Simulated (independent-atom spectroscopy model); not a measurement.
Photoelectron survey of CeNiAs

Material: CeNiAs, density 7.795 g/cm³ (from a DFT-relaxed cell). Simulated survey. Each area is atoms × Dirac-Hartree-Slater cross section × dipole angular factor (unpolarised light) × TPP-2M mean free path, with flat transmission and tabulated elemental binding energies, so there are no chemical shifts. The TPP-2M gap parameter is set to 0, which shortens the paths if the solid is an insulator. Listed are full shells bound by more than 14 eV, with kinetic energy above 150 eV and area above 1 % of the strongest (a doublet is listed only if both partners pass the cuts on binding and kinetic energy, and then whole if its stronger partner passes 1 %); Auger lines and the 2s levels of N, O and F are left out, and shallow levels are bands in real solids.

Conditions: photon energy 1253.6 eV, 90° between source and analyser.

```csv
binding energy (eV),assignment,relative intensity
17.0,Ce 5p3/2,3.9
19.8,Ce 5p1/2,1.9
37.8,Ce 5s,2.0
41.7,As 3d,16.8
66.2,Ni 3p3/2,12.4
68.0,Ni 3p1/2,6.4
109.0,Ce 4d,55.0
110.8,Ni 3s,7.3
141.2,As 3p3/2,21.3
146.2,As 3p1/2,10.9
204.7,As 3s,10.1
206.5,Ce 4p3/2,21.2
223.2,Ce 4p1/2,9.9
291.0,Ce 4s,8.5
852.7,Ni 2p3/2,56.1
870.0,Ni 2p1/2,28.0
883.8,Ce 3d5/2,100.0
902.4,Ce 3d3/2,65.6
1008.6,Ni 2s,14.4
```

Question: How do the shares of the listed intensity compare with the atomic fractions?

Answer: Ce: 59.3 % of the intensity, 33.3 % of the atoms; Ni: 27.6 % of the intensity, 33.3 % of the atoms; As: 13.1 % of the intensity, 33.3 % of the atoms. Subshell cross sections and mean free paths differ from peak to peak.
